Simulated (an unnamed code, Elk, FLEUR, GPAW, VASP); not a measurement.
**Pd: energy against volume and a worked fit**

Symmetry: Fm-3m, No. 225, cubic system. Conventional cell: a = 3.893 Å, b = 3.893 Å, c = 3.893 Å, α = 90.00°, β = 90.00°, γ = 90.00°. Pd (site symmetry m-3m) is surrounded by 12 Pd at 2.75 Å.

The cell was scaled at fixed shape and fractions and run with Elk, all-electron APW+lo, large basis; PBEsol, k mesh 12 × 12 × 12 on the cell of 1 atom, fermi-dirac occupations of 0.05 eV, no spin polarisation, no spin-orbit coupling. Energies are those that the program minimises, any entropy of the smearing included. For a metal such a mesh isn't converged to the digits shown.

```tsv
V (Å³/atom)	energy over the lowest row (meV/atom)
13.8650	21.05
14.1600	5.98
14.4550	0.00
14.7500	1.90
15.0450	10.81
15.3400	?
15.6350	45.84
```

**Question.** Fit the third-order Birch-Murnaghan form, give V0, B0 and B′, and predict the energy left open.

**Answer.** With y = (V0/V)^(2/3), E = E0 + (9 V0 B0/16) [(y - 1)³ B′ + (y - 1)² (6 - 4y)]. Least squares through the rows shown give V0 = 14.5248 Å³/atom, E0 = -0.23 meV, B0 = 205.1 GPa (1 eV/Å³ = 160.218 GPa) and B′ = 5.70, with a largest miss of 0.03 meV. At V = 15.3400 the form with these constants gives 25.69 meV; the run gave 25.65 meV an atom. Other set-ups at this level, from all their volumes (Å³/atom, GPa): FLEUR, all-electron, FLAPW: V0 14.528, B0 205.5; GPAW, PAW data sets generated for this functional: V0 14.565, B0 204.2; the unnamed code, all-electron LAPW, scalar-relativistic: V0 14.530, B0 205; VASP, PBE PAW files Pd, 520 eV (made for PBE): V0 14.516, B0 204.3. Measured volume: 14.72 Å³/atom at 300 K (a printed reference work), so the fit lies -1.3 % from it. The runs are for a static lattice.

Wall time: PBEsol equation of state in the unnamed code, 42 s on one thread. The hosts were shared, so the times are rough. The unnamed code was a development build.
